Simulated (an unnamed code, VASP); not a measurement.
# Two plane-wave programs on MgO2

Contents of INCAR:

```
SYSTEM = MgO2
PREC = Accurate
ENCUT = 580
EDIFF = 1E-6
ISMEAR = -1
SIGMA = 0.05
LREAL = .False.
LASPH = .True.
NELM = 80
ALGO = Normal
ISIF = 3
LWAVE = .False.
LCHARG = .False.
GGA = PE
IBRION = 2
NSW = 40
EDIFFG = -0.02
```

File KPOINTS:

```
Automatic mesh
0
Gamma
  6 6 6
  0 0 0
```

POSCAR

```
MgO2
1.0
    4.8286124700      0.0000000000      0.0000000000
    0.0000000000      4.8286124700      0.0000000000
    0.0000000000      0.0000000000      4.8286124700
Mg O
4 8
Direct
    0.0000000000      0.0000000000      0.0000000000
    0.5000000000      0.0000000000      0.5000000000
    0.5000000000      0.5000000000      0.0000000000
    0.0000000000      0.5000000000      0.5000000000
    0.5894244400      0.9105755600      0.0894244400
    0.9105755600      0.0894244400      0.5894244400
    0.0894244400      0.5894244400      0.9105755600
    0.4105755600      0.4105755600      0.4105755600
    0.5894244400      0.5894244400      0.5894244400
    0.9105755600      0.4105755600      0.0894244400
    0.0894244400      0.9105755600      0.4105755600
    0.4105755600      0.0894244400      0.9105755600
```

Contents of input.yaml:

```yaml
crystal:
  lattice:
    - [4.82861247, 0.0, 0.0]
    - [0.0, 4.82861247, 0.0]
    - [0.0, 0.0, 4.82861247]
  atoms:
    - { symbol: Mg, position: [0.0, 0.0, 0.0] }
    - { symbol: Mg, position: [0.5, 0.0, 0.5] }
    - { symbol: Mg, position: [0.5, 0.5, 0.0] }
    - { symbol: Mg, position: [0.0, 0.5, 0.5] }
    - { symbol: O, position: [0.58942444, 0.91057556, 0.08942444] }
    - { symbol: O, position: [0.91057556, 0.08942444, 0.58942444] }
    - { symbol: O, position: [0.08942444, 0.58942444, 0.91057556] }
    - { symbol: O, position: [0.41057556, 0.41057556, 0.41057556] }
    - { symbol: O, position: [0.58942444, 0.58942444, 0.58942444] }
    - { symbol: O, position: [0.91057556, 0.41057556, 0.08942444] }
    - { symbol: O, position: [0.08942444, 0.91057556, 0.41057556] }
    - { symbol: O, position: [0.41057556, 0.08942444, 0.91057556] }
hamiltonian:
  xc: pbe
  pseudopotentials: { kind: paw }
kpoints:
  mp_grid: { grid: [6, 6, 6] }
scf:
  occupations: { method: fermi_dirac, width: 0.05 }
output:
  forces: true
  stress: true
relax:
  f_tol: 0.01
  max_steps: 40
  cell: { stress_tol: 0.05 }
```

The cell is a database's computed one.

Alike in both runs: task relaxation of cell and atoms; functional PBE; k mesh 6 × 6 × 6; occupations fermi-dirac, width 0.05 eV; no spin polarisation.

```csv
,VASP,unnamed code
version,VASP 6.6.1,unnamed code
potentials or method,"VASP PAW PBE potentials, release 54 (Mg, O)",unnamed-code PAW
plane-wave cutoff (eV),580,420
valence electrons in the cell,56,88
```

The unnamed code gave:

| Item | Value |
| --- | --- |
| relaxed volume (Å³/atom) | 9.77 |
| relaxed cell length with the largest relative difference (Å) | 4.895 |
| energy change over the relaxation (meV/atom) | -7 |

**Question.** Which values does VASP return?

**Answer.** Relaxed volume (Å³/atom): 9.73; relaxed cell length with the largest relative difference (Å): 4.887; energy change over the relaxation (meV/atom): -5.

The two sets of potentials don't hold the same shells in valence.

Caveats: the plane-wave basis is chosen anew once the cell has moved, so the energies of steps on either side of that aren't comparable (unnamed code); the pressure holds a Pulay correction of +0.8 GPa for the finite cutoff (unnamed code). A k mesh can miss the band edges. PBE gaps usually lie below the measured ones, often by a third to a half.

Cost of the runs:

- unnamed code: 4.3 s of wall time on 4 threads of an AMD EPYC 9R45 (Zen 5), started by `dft run input.yaml --threads 4 --pin off --max-ram 11264MiB --backend cpu --events-out ev --progress --plain --runs-dir out`.

Each time is that of a single run on a shared host, so it is rough. The unnamed code's time covers its whole relaxation, of 7 steps. The unnamed code was a development build.
